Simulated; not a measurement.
Single points with r2SCAN, PAW, spin-restricted, at the geometries given.

Problem. Rank them by the largest positive Bader charge, smallest first.
A.
ZrCl4 (500 eV, 5×4×5 mesh on the cell that ran, as a rule the primitive one, fermi-dirac 0.1 eV)
```cif
data_structure
_symmetry_space_group_name_H-M 'P2/c'
_symmetry_Int_Tables_number 13
_cell_length_a 6.2851
_cell_length_b 7.3281
_cell_length_c 6.1589
_cell_angle_alpha 90.000
_cell_angle_beta 109.050
_cell_angle_gamma 90.000
_cell_volume 268.13
loop_
_atom_site_label
_atom_site_type_symbol
_atom_site_symmetry_multiplicity
_atom_site_Wyckoff_symbol
_atom_site_fract_x
_atom_site_fract_y
_atom_site_fract_z
_atom_site_occupancy
Zr1 Zr 2 f 0.50000 0.33737 0.25000 1
Cl1 Cl 4 g 0.27420 0.60630 0.00290 1
Cl2 Cl 4 g 0.24430 0.13750 0.02330 1
```
B.
ZrW2 (500 eV, 8×8×8 mesh on the cell that ran, as a rule the primitive one, fermi-dirac 0.1 eV)
Space group Fd-3m:1 (No. 227). a = 7.740 Å, b = 7.740 Å, c = 7.740 Å, α = 90.00°, β = 90.00°, γ = 90.00°
```json
{"atom": "W", "site": "16c", "symmetry": ".-3m", "x": "0.1250", "y": "0.1250", "z": "0.1250"}
{"atom": "Zr", "site": "8b", "symmetry": "-43m", "x": "0.0000", "y": "0.0000", "z": "0.5000"}
```
C.
Os (500 eV, 14×14×8 mesh on the cell that ran, as a rule the primitive one, fermi-dirac 0.0286 eV)
```cif
data_structure
_symmetry_space_group_name_H-M 'P6_3/mmc'
_symmetry_Int_Tables_number 194
_cell_length_a 2.7270
_cell_length_b 2.7270
_cell_length_c 4.3060
_cell_angle_alpha 90.000
_cell_angle_beta 90.000
_cell_angle_gamma 120.000
_cell_volume 27.73
loop_
_atom_site_label
_atom_site_type_symbol
_atom_site_symmetry_multiplicity
_atom_site_Wyckoff_symbol
_atom_site_fract_x
_atom_site_fract_y
_atom_site_fract_z
_atom_site_occupancy
Os1 Os 2 c 0.33333 0.66667 0.25000 1
```

Solution. C (+0.00 e), B (+1.55 e), A (+2.40 e).

Origins: Os, a database entry at a rescaled volume; ZrW2, a database entry at a rescaled volume; ZrCl4, a known structure type with other elements, at an estimated volume.

Timing: 3 timed runs behind this (inputs of 2 to 10 atoms) took 19 s to 2.1 min of wall time each, on one thread (processor not recorded). The program was a development build.
